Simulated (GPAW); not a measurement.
Runs of GPAW 26.7.0 on Fe3Ge. Symmetry: Fm-3m, No. 225, cubic system. Conventional cell: a = 5.751 Å, b = 5.751 Å, c = 5.751 Å, α = 90.00°, β = 90.00°, γ = 90.00°. Around Ge (site symmetry m-3m) lie 8 Fe at 2.49 Å. Fe (site symmetry -43m) is surrounded by 4 Ge at 2.49 Å and 4 Fe at 2.49 Å. Fe (site symmetry m-3m) has 8 Fe at 2.49 Å as nearest neighbours. The cell comes from a database or a generator and needn't be the stable form of this composition.

```tsv
level	spin	U	band points	spin axis theta (degrees)	spin axis phi (degrees)	soc after scf	pressure (GPa)	moment (μB)
PBEsol+U	collinear, ferromagnetic start	Fe d U = 4 eV	80	-	-	-	14.9	(a)
PBEsol+U	collinear, ferromagnetic start	Fe d U = 8 eV	80	-	-	-	31.3	9.62
PBEsol	collinear, ferromagnetic start, SOC	-	100	54.7	45	second variation	-9.0	5.66
PBEsol	collinear, ferromagnetic start	-	100	-	-	-	-9.0	5.66
PBEsol+U	collinear, ferromagnetic start	Fe d U = 6 eV	80	-	-	-	24.3	9.30
```

Alike in all rows: task band structure; potentials or basis PAW data sets generated in the run's folder for this functional, pw; cell as given; k mesh 8 × 8 × 8; cutoff (eV) 600; smearing fermi-dirac 0.05 eV.

**Question.** Fill in the values left out.

**Answer.** (a) 8.64.

Caveats: the U is typed as a test and isn't derived for this compound (some runs); the pressure on the cell as given is tens of GPa (some runs); spin-orbit coupling was added after a scalar SCF, so levels and gaps hold it while energy, forces, pressure and moments don't (some runs).

Wall time of the runs with 4 atoms in the input: PBEsol band structure (2 runs), 4.4 min each on one thread of Arm Neoverse V2; PBEsol+U band structure (3 runs), 4.5 to 4.6 min each on one thread of Arm Neoverse V1. This isn't a like-for-like benchmark. The hosts were shared, so the times are rough.
